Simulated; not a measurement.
Density of states of RbNbO3 (Amm2, a = 3.971 Å, b = 6.009 Å, c = 6.075 Å, α = 90.00°, β = 90.00°, γ = 90.00°), in states per eV and primitive cell, averaged over bins of 0.4 eV. Computed with an electronic-structure code, DFT PBE, scalar-relativistic, plane waves, PAW.

Plane waves to 420 eV, a k mesh through Γ of 6×6×6 on the computed 5-atom cell and Gaussian smearing (0.02 eV); no spin polarisation.

The cell is relaxed at this level. The states (both spins) are summed by tetrahedra on a 9×9×9 mesh at the self-consistent density. Energies are bin centres; the table starts no lower than −8 eV and ends at 6 eV, or lower where the solved bands end.

The gap is 2.71 eV at this level, with the zero inside it.

```csv
E − E_F (eV),total,O 2p,Nb 4d,O 2s,Rb 4p
-5.75,2.01,1.28,0.60,0.02,0.01
-5.35,3.05,1.97,0.82,0.05,0.03
-4.95,3.12,2.10,0.74,0.05,0.05
-4.55,3.45,2.32,0.86,0.04,0.09
-4.15,5.95,4.03,1.50,0.04,0.23
-3.75,5.41,3.92,1.18,0.03,0.15
-3.35,3.38,2.73,0.45,0.03,0.06
-2.95,3.32,2.93,0.20,0.02,0.03
-2.55,4.43,4.06,0.13,0.04,0.06
-2.15,7.06,6.72,0.07,0.02,0.09
-1.75,3.22,3.14,0.01,0.00,0.01
-1.35,0.60,0.60,0.00,0.00,0.00
-0.95,0.00,0.00,0.00,0.00,0.00
-0.55,0.00,0.00,0.00,0.00,0.00
-0.15,0.00,0.00,0.00,0.00,0.00
0.25,0.00,0.00,0.00,0.00,0.00
0.65,0.00,0.00,0.00,0.00,0.00
1.05,0.00,0.00,0.00,0.00,0.00
1.45,0.17,0.03,0.14,0.00,0.00
1.85,1.67,0.33,1.26,0.02,0.00
2.25,2.35,0.54,1.69,0.04,0.00
2.65,3.43,0.90,2.33,0.04,0.00
3.05,4.63,1.34,2.97,0.04,0.00
3.45,2.11,0.66,1.25,0.01,0.00
3.85,0.63,0.21,0.35,0.00,0.00
4.25,0.24,0.03,0.16,0.03,0.00
4.65,1.66,0.25,1.02,0.22,0.00
5.05,1.05,0.19,0.62,0.13,0.00
5.45,1.18,0.22,0.65,0.15,0.00
```

The columns after the total are the main Löwdin projections on the occupied valence shells of the potentials; 4 others are left out. The rest of the total lies in those, in shells that are empty in the free atom, which aren't projected, and between the atoms.

Cost: 1 run of about 1.8 core-minutes, on Intel Xeon Platinum 8488C (Sapphire Rapids) (shared hosts).